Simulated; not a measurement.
Computed with DFT r2SCAN, scalar-relativistic, plane waves, PAW.

Structure of BaBiO3:

```
Ba Bi O
1.0
     5.32018   -3.07538   -0.00270
     5.32018    3.07538   -0.00270
    -3.58634    0.00000    5.06671
Ba Bi O
2 2 6
Direct
  0.24893 0.24893 0.74241
  0.75107 0.75107 0.25759
  0.00000 0.00000 0.00000
  0.50000 0.50000 0.50000
  0.70270 0.21819 0.69887
  0.78181 0.29730 0.30113
  0.29730 0.78181 0.30113
  0.21819 0.70270 0.69887
  0.26059 0.26059 0.18885
  0.73941 0.73941 0.81115
```

Settings: cutoff 500 eV, Γ-centred mesh 8×8×8 on the computed 10-atom cell, Gaussian smearing of 0.01 eV; no spin polarisation.

Levels along Γ–C | C2–Y2–Γ–M2–D | D2–A–Γ | L2–Γ–V2, in eV from a zero inside the gap, sorted by energy at each point. Points in fractions of the primitive reciprocal vectors: Γ (0.000 0.000 0.000), C (-0.375 0.375 0.000), C2 (-0.625 -0.375 0.000), Y2 (-0.500 -0.500 0.000), M2 (-0.500 -0.500 0.500), D (-0.749 -0.251 0.500), D2 (-0.251 0.251 0.500), A (0.000 0.000 0.500), L2 (-0.500 0.000 0.500), V2 (-0.500 0.000 0.000).
| point | k (1/Å, with 2π) | band 40 | band 41 | band 42 | band 43 | band 44 | band 45 | band 46 |
| --- | --- | --- | --- | --- | --- | --- | --- | --- |
| Γ | 0.000 | -2.12 | -1.95 | -1.83 | -1.63 | 2.74 | 3.00 | 3.15 |
| - | 0.110 | -2.17 | -1.95 | -1.89 | -1.61 | 2.50 | 3.06 | 3.30 |
| - | 0.219 | -2.18 | -2.01 | -1.95 | -1.55 | 2.10 | 3.21 | 3.71 |
| - | 0.329 | -2.20 | -2.10 | -1.96 | -1.44 | 1.68 | 3.46 | 4.26 |
| - | 0.438 | -2.25 | -2.17 | -1.97 | -1.21 | 1.31 | 3.79 | 4.59 |
| - | 0.548 | -2.24 | -2.20 | -1.95 | -0.85 | 1.05 | 4.16 | 4.85 |
| - | 0.657 | -2.30 | -2.19 | -1.92 | -0.49 | 1.00 | 4.50 | 5.04 |
| C | 0.767 | -2.32 | -2.20 | -1.88 | -0.31 | 1.26 | 4.74 | 4.82 |
| C2 | 0.767 | -2.32 | -2.20 | -1.88 | -0.31 | 1.26 | 4.74 | 4.82 |
| - | 0.803 | -2.29 | -2.20 | -1.86 | -0.29 | 1.39 | 4.67 | 4.81 |
| - | 0.840 | -2.26 | -2.21 | -1.83 | -0.28 | 1.54 | 4.56 | 4.84 |
| - | 0.876 | -2.23 | -2.22 | -1.81 | -0.28 | 1.68 | 4.46 | 4.74 |
| - | 0.912 | -2.23 | -2.21 | -1.79 | -0.29 | 1.81 | 4.37 | 4.64 |
| - | 0.949 | -2.24 | -2.19 | -1.77 | -0.29 | 1.92 | 4.30 | 4.55 |
| - | 0.985 | -2.24 | -2.18 | -1.75 | -0.29 | 1.99 | 4.26 | 4.49 |
| Y2 | 1.022 | -2.25 | -2.17 | -1.75 | -0.30 | 2.02 | 4.25 | 4.46 |
| - | 1.125 | -2.24 | -2.17 | -1.75 | -0.47 | 2.00 | 4.19 | 4.35 |
| - | 1.228 | -2.22 | -2.15 | -1.76 | -0.89 | 1.99 | 4.03 | 4.04 |
| - | 1.332 | -2.20 | -2.09 | -1.77 | -1.34 | 2.05 | 3.67 | 3.79 |
| - | 1.435 | -2.20 | -2.01 | -1.78 | -1.59 | 2.20 | 3.30 | 3.54 |
| - | 1.538 | -2.17 | -1.96 | -1.80 | -1.64 | 2.42 | 3.00 | 3.33 |
| - | 1.642 | -2.14 | -1.95 | -1.82 | -1.64 | 2.73 | 2.81 | 3.19 |
| Γ | 1.745 | -2.12 | -1.95 | -1.83 | -1.63 | 2.74 | 3.00 | 3.15 |
| - | 1.834 | -2.13 | -1.95 | -1.83 | -1.62 | 2.73 | 2.82 | 3.17 |
| - | 1.924 | -2.15 | -1.94 | -1.84 | -1.60 | 2.29 | 3.03 | 3.38 |
| - | 2.013 | -2.17 | -1.96 | -1.85 | -1.58 | 1.79 | 3.36 | 3.69 |
| - | 2.102 | -2.16 | -1.99 | -1.85 | -1.53 | 1.28 | 3.74 | 4.07 |
| - | 2.191 | -2.15 | -2.03 | -1.85 | -1.42 | 0.78 | 4.11 | 4.45 |
| - | 2.280 | -2.15 | -2.06 | -1.85 | -1.26 | 0.37 | 4.40 | 4.74 |
| M2 | 2.369 | -2.15 | -2.08 | -1.85 | -1.17 | 0.18 | 4.50 | 4.86 |
| - | 2.442 | -2.11 | -2.07 | -1.89 | -1.11 | 0.24 | 4.49 | 4.88 |
| - | 2.515 | -2.06 | -2.04 | -1.97 | -0.96 | 0.40 | 4.45 | 4.95 |
| - | 2.587 | -2.08 | -2.03 | -2.01 | -0.76 | 0.63 | 4.42 | 5.03 |
| - | 2.660 | -2.19 | -2.01 | -1.99 | -0.54 | 0.88 | 4.40 | 5.12 |
| - | 2.732 | -2.29 | -1.99 | -1.98 | -0.35 | 1.11 | 4.41 | 5.11 |
| - | 2.805 | -2.35 | -1.98 | -1.98 | -0.21 | 1.27 | 4.44 | 4.94 |
| D | 2.878 | -2.37 | -1.98 | -1.97 | -0.15 | 1.32 | 4.50 | 4.82 |
| D2 | 2.878 | -2.37 | -1.98 | -1.97 | -0.15 | 1.32 | 4.50 | 4.82 |
| - | 2.951 | -2.36 | -1.99 | -1.96 | -0.18 | 1.25 | 4.59 | 4.77 |
| - | 3.024 | -2.32 | -2.00 | -1.94 | -0.30 | 1.07 | 4.70 | 4.77 |
| - | 3.098 | -2.26 | -2.01 | -1.93 | -0.48 | 0.83 | 4.77 | 4.78 |
| - | 3.171 | -2.20 | -2.02 | -1.93 | -0.70 | 0.58 | 4.74 | 4.83 |
| - | 3.244 | -2.14 | -2.04 | -1.93 | -0.92 | 0.36 | 4.69 | 4.87 |
| - | 3.317 | -2.09 | -2.06 | -1.94 | -1.08 | 0.20 | 4.66 | 4.89 |
| A | 3.391 | -2.06 | -2.05 | -1.95 | -1.15 | 0.15 | 4.64 | 4.91 |
| - | 3.479 | -2.04 | -2.04 | -1.99 | -1.25 | 0.34 | 4.57 | 4.69 |
| - | 3.568 | -2.08 | -2.02 | -2.00 | -1.39 | 0.77 | 4.27 | 4.35 |
| - | 3.657 | -2.11 | -1.99 | -1.95 | -1.48 | 1.28 | 3.82 | 3.99 |
| - | 3.745 | -2.12 | -1.96 | -1.91 | -1.53 | 1.80 | 3.40 | 3.62 |
| - | 3.834 | -2.12 | -1.94 | -1.87 | -1.57 | 2.31 | 3.05 | 3.30 |
| - | 3.922 | -2.12 | -1.95 | -1.84 | -1.61 | 2.77 | 2.82 | 3.08 |
| Γ | 4.011 | -2.12 | -1.95 | -1.83 | -1.63 | 2.74 | 3.00 | 3.15 |
| L2 | 4.011 | -2.33 | -2.26 | -1.68 | -0.18 | 2.06 | 4.25 | 4.33 |
| - | 4.114 | -2.31 | -2.24 | -1.70 | -0.35 | 2.03 | 4.18 | 4.27 |
| - | 4.216 | -2.27 | -2.19 | -1.77 | -0.76 | 2.01 | 3.99 | 4.07 |
| - | 4.319 | -2.19 | -2.14 | -1.90 | -1.18 | 2.05 | 3.73 | 3.78 |
| - | 4.422 | -2.18 | -2.07 | -1.96 | -1.42 | 2.17 | 3.45 | 3.47 |
| - | 4.525 | -2.17 | -1.96 | -1.95 | -1.54 | 2.37 | 3.18 | 3.23 |
| - | 4.627 | -2.14 | -1.95 | -1.87 | -1.60 | 2.62 | 3.01 | 3.08 |
| Γ | 4.730 | -2.12 | -1.95 | -1.83 | -1.63 | 2.74 | 3.00 | 3.15 |
| - | 4.820 | -2.14 | -1.95 | -1.86 | -1.62 | 2.59 | 3.00 | 3.23 |
| - | 4.909 | -2.17 | -1.96 | -1.92 | -1.60 | 2.23 | 3.18 | 3.46 |
| - | 4.998 | -2.17 | -2.00 | -1.95 | -1.55 | 1.81 | 3.47 | 3.80 |
| - | 5.088 | -2.18 | -2.05 | -1.95 | -1.46 | 1.34 | 3.84 | 4.18 |
| - | 5.177 | -2.17 | -2.10 | -1.96 | -1.31 | 0.89 | 4.23 | 4.55 |
| - | 5.267 | -2.17 | -2.13 | -1.96 | -1.13 | 0.51 | 4.56 | 4.86 |
| V2 | 5.356 | -2.17 | -2.15 | -1.96 | -1.03 | 0.35 | 4.71 | 5.00 |

Spin-orbit coupling is left out, which matters for the bands of heavy elements.

Cost: 1 run of about 8.7 core-minutes, on Intel Xeon Platinum 8488C (Sapphire Rapids) (shared hosts).